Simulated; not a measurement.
The system is Ti.

```
Ti
1.0
     2.95000    0.00000    0.00000
    -1.47500    2.55477    0.00000
     0.00000    0.00000    4.68000
Ti
2
Direct
  0.66667 0.33333 0.75000
  0.33333 0.66667 0.25000
```

* Program: an electronic-structure code
* Task: relaxation of cell and atoms
* Functional: RPBE
* Dispersion: D3(BJ)
* Potentials or basis: all-electron LAPW, scalar-relativistic
* Basis error allowed: 0.001 eV/atom
* k mesh: 10 × 10 × 6
* Occupations: fermi-dirac, width 0.05 eV
* Spin: no spin polarisation

At the start: volume 17.64 Å³/atom.

Question: Where does the relaxation end?

Answer: Over 6 steps the energy falls by 611.0 meV/atom and the volume is 13.01 Å³/atom (-26.2 %); space group P6_3/mmc (No. 194, to 0.05 Å).

The path:
```tsv
step	energy change (eV)	largest force (eV/Å)	volume (Å³)
1	0.0000	0.0000	35.27
2	-0.8863	0.0000	30.42
3	-1.2210	0.0000	26.01
4	-1.2220	0.0000	26.03
5	-1.2221	0.0000	26.02
6	-1.2221	0.0000	26.02
```

Final structure:
```
CELL_PARAMETERS angstrom
2.65386 0.00000 0.00000
-1.32693 2.29831 0.00000
0.00000 0.00000 4.26563
ATOMIC_POSITIONS crystal
Ti 0.66667 0.33333 0.75000
Ti 0.33333 0.66667 0.25000
```

Caveat: the volume moved by over 15 %; the volume moved by -26 % from the deposited cell, more than functionals usually miss.

The RPBE+D3(BJ) cell relaxation behind this (2 atoms in its input) took 29 s on one thread of Arm Neoverse V1, with a peak memory of 0.3 GiB. Launch command: `dft run input.yaml --threads 1 --pin off --max-ram 3072MiB --backend cpu --events-out ev --progress --plain --runs-dir out`. The host was shared with other jobs. The program was a development build.
